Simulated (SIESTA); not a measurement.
The system is LuP.

```
Lu P
1.0
     0.00000    2.76186    2.76186
     2.76186    0.00000    2.76186
     2.76186    2.76186    0.00000
Lu P
1 1
Direct
  0.00000 0.00000 0.00000
  0.50000 0.50000 0.50000
```

The cell comes from a database or a generator and needn't be the stable form of this composition.

```yaml
Program: SIESTA 5.4.2
Task: single point
Functional: PBE
Potentials_or_basis: PseudoDojo 0.4 standard (PBE files)
Basis: DZP (energy shift 0.002 Ry)
Grid_cutoff: 500 Ry
Energy_shift: 0.002 Ry
k_mesh: 8 × 8 × 8
Occupations: fermi-dirac, width 0.05 eV
Spin: no spin polarisation
```

On this cell: pressure -0.5 GPa; largest force zero by symmetry; band gap on the k mesh none (metal or under the smearing width).

The same run follows on a disturbed copy (atoms moved at random, drawn with an rms of 0.05 Å):

```
Lu P
1.0
     0.00000    2.76186    2.76186
     2.76186    0.00000    2.76186
     2.76186    2.76186    0.00000
Lu P
1 1
Direct
  0.98009 0.00354 0.01725
  0.48992 0.50097 0.49675
```

Q: What does the disturbed cell give?

A: The energy (extrapolated to zero smearing) moves by +8.0 meV/atom; pressure -0.3 GPa; largest force 0.436 eV/Å; band gap on the k mesh none (metal or under the smearing width).

Forces on the atoms (eV/Å):
```
Lu  -0.381 -0.174  0.118
P    0.382  0.174 -0.118
```

Stress tensor (GPa, compression positive):
```
 0.03 -0.06  0.07
-0.06 -0.37  0.04
 0.07  0.04 -0.42
```

Caveats: semicore shells carry a single zeta, which can move pressures by several GPa and volumes by a few percent; the basis of atomic orbitals isn't converged, which shifts pressures, moduli and gaps.

Of two timed runs behind this (PBE single point; inputs of 2 atoms), the shorter took 77 s of wall time and the longer 84 s, on one thread of Arm Neoverse V1. Launch command of the longer: `siesta LuP.fdf > LuP.out 2>&1`. The hosts were shared, so the times are rough.
